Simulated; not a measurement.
**Calculated field gradients at the nuclei for BaBiO3**

The cell is a structure deposited in the COD, its atoms then relaxed with PBE in this cell.

Space group C2/m (No. 12); a = 10.6206, b = 6.1322, c = 6.1851 Å, β = 125.39°.

```csv
site,Wyckoff,site symmetry,x,y,z
Ba,4i,m,0.2493,0.0000,0.7411
Bi3,2a,2/m,0.0000,0.0000,0.0000
Bi4,2d,2/m,0.5000,0.0000,0.5000
O5,4i,m,0.2593,0.0000,0.1786
O7,8j,1,0.4550,0.7564,0.6949
```

One atom of each set is listed; the run and its k-mesh use a cell of 10 atoms with edges of 6.13, 6.13, 6.19 Å.

All values are calculated (DFT, LDA, plane waves and PAW, scalar-relativistic, 420 eV cutoff, Γ-centred 9×9×9 k-points, Fermi–Dirac smearing 0.05 eV), not measured.

V_zz is the principal component of the electric field gradient with the largest magnitude, η = (V_xx − V_yy)/V_zz and C_Q = eQV_zz/h.

¹³⁵Ba: I = 3/2, Q = 153.0 mb; Bi-209: I = 9/2, Q = -516.0 mb; 17O: I = 5/2, Q = -25.58 mb. Q values from Pyykkö, Mol. Phys. 116, 1328 (2018).

(1) What field gradients does the calculation give at each kind of site?

Answers

(1) 

| site | atoms | first shell | V_zz (10²¹ V/m²) | η | C_Q (MHz) |
| --- | --- | --- | --- | --- | --- |
| Ba | 2 | 5 O at 2.65–2.79 Å; also 2 O at 3.12 Å | -7.49 | 0.61 | -27.7 |
| Bi3 | 1 | 6 O at 2.28–2.30 Å | -1.96 | 0.30 | 24.5 |
| Bi4 | 1 | 6 O at 2.14–2.15 Å | -1.63 | 0.03 | 20.3 |
| O5 | 2 | 2 Bi at 2.15–2.30 Å, 1 Ba at 2.65 Å; also 2 Ba at 3.12 Å | 10.67 | 0.06 | -6.60 |
| O7 | 4 | 2 Bi at 2.14–2.28 Å, angle 160°; also 2 Ba at 2.77–2.79 Å | 10.59 | 0.02 | -6.55 |

At Ba V_zz points along its shortest bond, to O (within 1°). At O5 V_zz points along its shortest bond, to Bi (within 8°). At O7 V_zz points along the line of its two bonds (within 6°).

Spin–orbit coupling is left out, which by the program's warning shifts gradients at and beside heavy atoms such as Bi by some per cent, and by up to a factor of two. With a gap of 0.14 eV under a smearing of 0.05 eV the band edges are partly filled, so small gradients can hang on the smearing and the k-mesh.

The run behind this (10 atoms in its input) took 18 s of wall time on 4 threads of Intel Xeon 6975P-C (Granite Rapids), with a peak memory of 1.5 GiB. Command: `dft run input.yaml --threads 4 --pin off --max-ram 10240MiB --backend cpu --events-out ev --progress --plain --runs-dir out`. The host was shared, and the program was a development build.
